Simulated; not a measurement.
Write the native input for the program that does the following.

```
Task                : single point
Functional          : PBE
Potentials or basis : built-in PAW
Cutoff              : 420 eV (not typed: the program's choice for these potentials)
k mesh              : 9 × 9 × 4
Occupations         : gaussian, width 0.017 eV
Spin                : no spin polarisation
```

TaSe2:

```xyz
3
Lattice="3.5098 0.0000 0.0000 -1.7549 3.0396 0.0000 0.0000 0.0000 6.5996" Properties=species:S:1:pos:R:3 pbc="T T T"
Ta    0.0000    0.0000    0.0000
Se    0.0000    2.0264    1.6275
Se    1.7549    1.0132    4.9721
```

The cell is a database's computed one.

The input as run:

input.yaml

```yaml
crystal:
  lattice:
    - [3.5098476785, 0.0, 0.0]
    - [-1.7549238393, 3.039617253, 0.0]
    - [0.0, 0.0, 6.59959885]
  atoms:
    - { symbol: Ta, position: [0.0, 0.0, 0.0] }
    - { symbol: Se, position: [0.3333333333, 0.6666666667, 0.24660727] }
    - { symbol: Se, position: [0.6666666667, 0.3333333333, 0.75339273] }
hamiltonian:
  xc: pbe
  pseudopotentials: { kind: paw }
kpoints:
  mp_grid: { grid: [9, 9, 4] }
scf:
  occupations: { method: gaussian, width: 0.017 }
output:
  forces: true
  stress: true
  eigenvalues: true
```

Potentials or basis: built-in PAW.

Command:

```console
$ dft run input.yaml --threads 2 --pin off --max-ram 5632MiB --backend cpu --events-out ev --progress --plain --runs-dir out
```

Results of the run:

```yaml
Pressure: 1.2 GPa
Largest_force: 0.310 eV/Å
Band_gap_on_the_k_mesh: none (metal or under the smearing width)
```

Caveat: this functional lacks dispersion, which binds the layers, so the pressure and a relaxed spacing across them are unreliable.

Run time: 2.9 s on 2 threads of Intel(R) Xeon(R) Processor @ 2.70GHz, with other jobs on the host, peak memory 0.41 GiB.
